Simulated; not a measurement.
Ni2H (P3m1); parallel moments.

```xyz
3
Lattice="2.5156 0.0000 0.0000 -1.2578 2.1785 0.0000 0.0000 0.0000 4.1837" Properties=species:S:1:pos:R:3 pbc="T T T"
Ni    1.2578    0.7262    1.2078
Ni    0.0000    0.0000    3.2238
H     0.0000    1.4524    0.1035
```

The geometry is a structure from the Materials Project, held fixed and not relaxed.

Settings: PBE, 11×11×6 k mesh, Fermi–Dirac smearing of 0.05 eV. PAW means the program on its default frozen-core files. Site moments are integrated in spheres about the atoms. Start moments (μB): Ni1 1.5, Ni2 1.5.

Iteration by iteration:

```tsv
iteration	Harris–Foulkes energy less the last (meV)	density residual (eV)	M (μB)	∫|m| (μB)
1	410.583	1.8e-01	1.3440	1.4622
2	264.188	8.1e-02	1.1819	1.3247
3	158.481	5.0e-01	1.0812	1.2289
4	117.558	3.0e-02	1.0130	1.1589
5	87.565	1.8e-03	0.9536	1.0961
6	66.906	5.7e-04	0.8994	1.0386
7	52.222	2.3e-04	0.8425	0.9786
8	41.904	4.6e-05	0.7858	0.9186
9	34.249	3.6e-06	0.7330	0.8618
10	28.304	2.9e-05	0.6841	0.8083
11	12.305	1.8e-02	0.5169	0.6192
12	-1.756	1.1e-01	0.2474	0.3117
13	0.847	1.6e-03	0.2321	0.2876
14	0.703	1.6e-04	0.2290	0.2798
15	0.047	1.3e-03	0.2334	0.2736
16	0.010	6.1e-05	0.2214	0.2563
17	0.001	9.2e-07	0.2148	0.2472
18	0.000	1.7e-06	0.2124	0.2442
19	0.000	1.5e-06	0.2128	0.2447
20	0.000	9.3e-07	0.2133	0.2454
21	0.000	1.0e-07	0.2133	0.2453
22	0.000	6.4e-07	0.2133	0.2454
23	0.000	2.6e-07	0.2133	0.2453
24	0.000	9.1e-09	0.2133	0.2453
25	0.000	5.9e-10	0.2133	0.2454
```

Site moments (μB): Ni1 0.13, Ni2 0.09, H3 0.00. Cell moment 0.21 μB.

The runs typed with the search for lower states off end where their start leads. The magnetic state is the one that this cell and start allow. It needn't be the compound's measured order, which may need a larger cell or be absent.

The run behind this (3 atoms in its input) needed 9.7 s on 2 threads of Intel Xeon Platinum 8375C (Ice Lake), with a peak memory of 0.43 GiB. Command: `dft run input.yaml --threads 2 --pin off --max-ram 6144MiB --backend cpu --events-out ev --progress --plain --runs-dir out`. The host was shared, so the time is rough. The program was a development build.
